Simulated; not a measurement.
## ZnS: Ca on a Zn site

These are results of DFT PBE, scalar-relativistic, plane waves, PAW, not measurements. Settings: 420 eV cutoff, 2×2×2 k-mesh, shifted by half a step, Gaussian smearing of 0.01 eV, collinear spin in charge +1, -1 alone.

Host crystal, relaxed:

```xyz
4
Lattice="3.8441 0.0000 0.0000 -1.9220 3.3291 0.0000 0.0000 0.0000 6.3046" Properties=species:S:1:pos:R:3 pbc="T T T"
Zn    0.0000    2.2194    0.0017
Zn    1.9220    1.1097    3.1540
S     0.0000    2.2194    2.3626
S     1.9220    1.1097    5.5149
```

Supercell of 36 atoms, rows in host cell vectors: -2 -1 -1; 1 2 -1; 1 -1 -1. Atoms relax at the host's cell from a start displaced at random by 0.05 Å near the defect, so other minima may exist. The cell is small, so energies carry finite-size errors of tenths of an eV. The host's Kohn–Sham gap is 2.08 eV. Atoms are taken from and returned to the elements' standard states. Charged cells are corrected for image charges with the computed static dielectric tensor (mean 9.2) and aligned with the host's potential at far atoms (alignment terms reach 0.27 eV). No band-filling term is added, and the Fermi level counts from the host's valence band top.

Starting moments were lost in some runs.

Defect: Ca on a Zn site at (0.333, 0.667, 0.000) of the host cell.

(1) What is the formation energy of the neutral defect?

(2) Does the neutral defect carry a moment, and how do its surroundings relax?

(3) Charges +1, 0, -1 were computed. Which is stable where in the gap?

## Answers

(1) -1.57 eV.

(2) The neutral run had no spin polarisation, so a moment wasn't tested. The nearest neighbours before are 4 S at 2.36 Å; after relaxation the atoms near the site are 3 S at 2.61 Å, 1 S at 2.63 Å; the largest move is 0.27 Å.

(3) Among the charges computed the stable one is 0 at the valence band top and stays so across the gap. In charge +1, -1 the extra carrier would gain by moving to a band edge of the host, so it isn't bound in the gap. In charge +1, -1 the cell has partly filled bands: a level of the defect may be part filled, the carrier may sit in the host's bands, or levels may cross between the k points, so transitions that involve it are doubtful. Levels between neighbouring charges: (+1/0) -0.26 eV, (0/-1) 3.23 eV.

Time and hardware: 7 of the runs behind this needed 4 s to 5.3 min of wall time each (median 25 s), on 1 to 10 threads of various Arm Neoverse and Intel Xeon processors (where recorded). For example: PBE single point, 5.3 s on 4 threads; PBE relaxation (3 runs), 2.8 to 5.3 min each on 4 threads. Launch command of the longest: `dft run input.yaml --threads 4 --pin off --max-ram 10240MiB --backend cpu --events-out ev --progress --plain --runs-dir out`. Each time covers all that its run computed. Some machines were shared, and the program was a development build.
